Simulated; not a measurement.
LiMnAs:

```
As Mn Li
1.0
     4.26300    0.00000    0.00000
     0.00000    4.26300    0.00000
     0.00000    0.00000    6.17900
As Mn Li
2 2 2
Direct
  0.50000 0.00000 0.24200
  0.00000 0.50000 0.75800
  0.50000 0.50000 0.00000
  0.00000 0.00000 0.00000
  0.50000 0.50000 0.50000
  0.00000 0.00000 0.50000
```

Base run:

| Quantity | Value |
| --- | --- |
| Program | unnamed code |
| Functional | LDA |
| Potentials or basis | built-in PAW |
| Cutoff | 420 eV (not typed: the program's choice for these potentials) |
| k mesh | 5 × 5 × 4 |
| Occupations | fermi-dirac, width 0.05 eV |
| Spin | non-collinear spin, ferromagnetic start, spin-orbit coupling |
| Starting moments | [[0.0, 0.0, 0.0], [0.0, 0.0, 0.0], [2.309, 2.309, 2.309], [2.309, 2.309, 2.309], [0.0, 0.0, 0.0], [0.0, 0.0, 0.0]] μB |

Its results: band gap on the k mesh none (metal or under the smearing width); pressure -7.7 GPa; net moment 7.99 μB per cell; largest force 1.057 eV/Å.

The run is repeated on the same cell with these changes: functional from LDA to PBE. What comes out?

Band gap on the k mesh none (metal or under the smearing width); pressure -1.9 GPa; net moment 8.40 μB per cell; largest force 0.445 eV/Å.

PBE binds less tightly than LDA, so the same cell stands under more pressure.

Caveats: only a ferromagnetic start was run, and an antiferromagnetic order may lie lower in energy; the thresholds are loose for stress; the PAW data sets come from PBE, with cores solved anew for the run's functional, which leaves a small shift of forces and pressure (some runs); forces of over 1 eV/Å show positions far from the minimum, so gaps and moduli don't describe the material at rest (some runs).

Wall times with 6 atoms in the input: LDA band structure with spin-orbit coupling, 76 s; PBE band structure with spin-orbit coupling, 92 s. They ran on 2 threads of AMD EPYC 9R45 (Zen 5). Launch command: `dft run input.yaml --threads 2 --pin off --max-ram 5632MiB --backend cpu --events-out ev --progress --plain --runs-dir out`. This isn't a like-for-like benchmark. The hosts were shared, so the times are rough. The program was a development build.
